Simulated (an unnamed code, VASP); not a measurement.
# C in VASP and in the unnamed code

The input INCAR:

```
SYSTEM = C
ALGO = Fast
EDIFF = 1E-7
EDIFFG = -0.01
ENCUT = 900
GGA = PE
IBRION = 2
ISIF = 3
ISMEAR = -1
LASPH = .True.
LCHARG = .False.
LREAL = .False.
LWAVE = .False.
NELM = 60
NSW = 40
PREC = Accurate
SIGMA = 0.05
```

The input KPOINTS:

```
k-points
0
Gamma
  13 13 8
  0 0 0
```

POSCAR

```
C
1.0
    2.1273203072     -1.2282824400      0.0000000000
    2.1273203072      1.2282824400      0.0000000000
   -1.3790696309      0.0000000000      3.5028300786
C
2
Direct
    0.1666444700      0.1666444700      0.9999069600
    0.8333555300      0.8333555300      0.0000930400
```

Contents of input.yaml:

```yaml
crystal:
  lattice:
    - [2.1273203072, -1.22828244, 0.0]
    - [2.1273203072, 1.22828244, 0.0]
    - [-1.3790696309, 0.0, 3.5028300786]
  atoms:
    - { symbol: C, position: [0.16664447, 0.16664447, 0.99990696] }
    - { symbol: C, position: [0.83335553, 0.83335553, 9.304e-05] }
hamiltonian:
  xc: pbe
  pseudopotentials: { kind: paw }
kpoints:
  mp_grid: { grid: [13, 13, 8] }
scf:
  occupations: { method: fermi_dirac, width: 0.05 }
output:
  forces: true
  stress: true
  eigenvalues: true
  write_density: true
  write_potential: true
  elf: true
  volumetric_format: npy
relax:
  f_tol: 0.01
  max_steps: 40
  cell: { stress_tol: 0.05 }
```

This is a stacking variant of graphite.

Alike in both runs: task relaxation of cell and atoms; functional PBE; k mesh 13 × 13 × 8; occupations fermi-dirac, width 0.05 eV; no spin polarisation.

|  | VASP | unnamed code |
| --- | --- | --- |
| version | VASP 6.6.1 | unnamed code |
| potentials or method | VASP PAW PBE potentials, release 64 (C_GW) | unnamed-code PAW |
| plane-wave cutoff (eV) | 900 | 420 |
| valence electrons in the cell | 8 | 8 |

The unnamed code gave:

| Quantity | Value |
| --- | --- |
| gap on the k mesh at the Fermi level, each at its own relaxed structure (eV) | 1.37 |
| relaxed volume (Å³/atom) | 11.27 |
| relaxed cell length with the largest relative difference (Å) | 4.505 |
| energy change over the relaxation (meV/atom) | -10 |

Q: What did VASP give for the same quantities?

A: gap on the k mesh at the Fermi level, each at its own relaxed structure (eV): 1.35; relaxed volume (Å³/atom): 11.00; relaxed cell length with the largest relative difference (Å): 4.406; energy change over the relaxation (meV/atom): -9.

Caveats: the volume moved by over 15 %; this functional lacks dispersion, which binds the layers, so the pressure and a relaxed spacing across them are unreliable, and here the layers came unbound; an odd mesh through Γ misses points on the zone boundary, where band edges often lie (VASP); odd divisions of the mesh miss points on the zone boundary, where band edges often lie, so the gap on the mesh can be too wide (unnamed code); the plane-wave basis is chosen anew once the cell has moved, so the energies of steps on either side of that aren't comparable (unnamed code); the pressure holds a Pulay correction of +0.4 GPa for the finite cutoff (unnamed code). PBE gaps usually lie below the measured ones, often by a third to a half.

How long it took:

|  | VASP | unnamed code |
| --- | --- | --- |
| wall time | not given | 57 s |
| run on | 1 core | 2 threads |
| processor | Intel Xeon Platinum 8488C (Sapphire Rapids) | Arm Neoverse V1 |
| launch command | `mpirun -np 1 vasp_std > vasp.out` | `dft run input.yaml --threads 2 --pin off --max-ram 5632MiB --backend cpu --events-out ev --progress --plain --runs-dir out` |

Each time is that of a single run on a host shared with other jobs, which can slow it. The unnamed code's time covers its whole relaxation, of 22 steps. The unnamed code was a development build. These times show the scale of the cost.
